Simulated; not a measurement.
**ZrAl3 (I4/mmm), generalised stacking fault**

The calculation used an electronic-structure code, DFT PBE, scalar-relativistic, plane waves, PAW. Cutoff 420 eV, Γ-centred 10×10×3 k-points, Gaussian smearing of 0.15 eV. No spin polarisation. Energies are free energies at this smearing, counted from the undisturbed cell; pressure is positive in compression.

Zero of the scan (relaxed at this level):

```
Zr Al
1.0
    -4.01724    0.00000    0.00000
     0.00000   -4.01724    0.00000
     0.00000    0.00000   17.31509
Zr Al
4 12
Direct
  0.00000 0.00000 0.67808
  0.50000 0.50000 0.17808
  0.00000 0.00000 0.44062
  0.50000 0.50000 0.94062
  0.00000 0.50000 0.55935
  0.50000 0.00000 0.05935
  0.50000 0.00000 0.55935
  0.00000 0.50000 0.05935
  0.50000 0.00000 0.30935
  0.00000 0.50000 0.80935
  0.00000 0.50000 0.30935
  0.50000 0.00000 0.80935
  0.50000 0.50000 0.43404
  0.00000 0.00000 0.93404
  0.50000 0.50000 0.68466
  0.00000 0.00000 0.18466
```

The cut lies on the cell's a–b face, a (0 0 1) plane (indices in the standard cell, whose axes needn't be the Cartesian ones shown) of area 16.14 Å², between layers 2.06 Å apart. Vector c is tilted by f times 1·a + 0·b (length 4.017 Å) with the atoms' Cartesian places fixed: one unrelaxed fault a cell. The cell is metallic on the mesh throughout.

**Question.** Over the sampled range (0.0000 to 0.4000), is the undisturbed cell the lowest point?

**Answer.** Yes, every other sampled point lies higher.

The scan:

| f | γ (mJ/m²) |
| --- | --- |
| 0.0000 | 0 |
| 0.1000 | 358 |
| 0.2000 | 1448 |
| 0.3000 | 3135 |
| 0.4000 | 4825 |

Cost: 5 runs of about 8.4 core-minutes in all, on Arm Neoverse V2 (shared hosts).